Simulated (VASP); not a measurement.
SrHfO3, 5 atoms in the cell. Symmetry: Pm-3m, No. 221, cubic system. The conventional cell has a = 4.141 Å, b = 4.141 Å, c = 4.141 Å, α = 90.00°, β = 90.00°, γ = 90.00°. Sr (site symmetry m-3m) has 12 O at 2.93 Å as nearest neighbours. Around Hf (site symmetry m-3m) lie 6 O at 2.07 Å. O (site symmetry 4/mmm) is surrounded by 2 Hf at 2.07 Å. The cell comes from a database or a generator and needn't be the stable form of this composition.

- Program: VASP 6.6.1
- Task: relaxation of cell and atoms
- Functional: PBEsol
- Potentials or basis: VASP PAW PBE potentials, release 64 (Sr_sv, Hf_pv, O)
- Cutoff: 600 eV
- k mesh: 6 × 6 × 6
- Occupations: gaussian, width 0.02 eV
- Spin: no spin polarisation
- Further INCAR settings: ALGO = Normal; EDIFF = 1e-07; IBRION = 2; EDIFFG = -0.005; NSW = 90; ISIF = 3

Potentials or basis: VASP PAW PBE potentials, release 64 (Sr_sv, Hf_pv, O).

Run with:

```bash
$ cat potpaw_PBE.64/Sr_sv/POTCAR potpaw_PBE.64/Hf_pv/POTCAR potpaw_PBE.64/O/POTCAR > POTCAR
$ mpirun -np 1 vasp_std > vasp.out
```

Hardware: 1 thread of AMD EPYC 7R13 Processor (Zen 3), with other jobs on the host.

Task: How long does it take, and how much memory?

Result: It took 2.1 min on 1 thread of AMD EPYC 7R13 Processor (Zen 3), on a shared host, peak memory 0.21 GiB. Counts: scf iterations 39, k points 20, ion steps 3.
